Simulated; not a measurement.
## Two inputs for WO3

Cell: a measured structure from the Crystallography Open Database (COD) whose atoms were relaxed with PBE, the cell held.

Space group P6/mmm (No. 191); a = 7.2980, c = 3.8990 Å, γ = 120.00°.

| site | Wyckoff | site symmetry | x | y | z |
| --- | --- | --- | --- | --- | --- |
| W | 3f | mmm | 0.5000 | 0.0000 | 0.0000 |
| O4 | 3g | mmm | 0.5000 | 0.0000 | 0.5000 |
| O7 | 6l | mm2 | 0.2116 | 0.4231 | 0.0000 |

One atom of each set is listed.

Reference run. Level of theory: DFT, PBE, plane waves and PAW (field gradients read without the response of the frozen cores, which leaves them typically 4 to 6 % off), scalar-relativistic, 420 eV cutoff, Γ-centred 4×4×6 k-points, Fermi–Dirac smearing 0.02 eV.

(1) The input is changed as follows: `kpoints.mp_grid.grid`: [4, 4, 6] → [5, 5, 8]. What happens to V_zz (10²¹ V/m²) and η?

## Answers

(1) 

```
site  V_zz reference  η reference  V_zz changed  η changed
   W           18.80         0.46         18.86       0.46
  O4            4.60         0.02          4.59       0.02
  O7            2.12         0.14          2.12       0.14
```

The largest change of V_zz is on W, from 18.80 to 18.86.

On the reference run: At this cell the PBE pressure is 3.0 GPa (principal stresses up to 9 GPa in size), so it isn't the equilibrium cell of PBE. Without spin–orbit coupling the gradients at and beside W can be off by some per cent, at some sites by more.

Time and hardware: of two timed runs behind this (inputs of 12 atoms), the shorter took 19 s of wall time and the longer 20 s, on one thread of Intel Xeon Platinum 8259CL (Skylake/Cascade Lake). Launch command: `dft run input.yaml --threads 1 --pin off --max-ram 3072MiB --backend cpu --events-out ev --progress --plain --runs-dir out`. The hosts were shared, so the times are rough. The program was a development build.
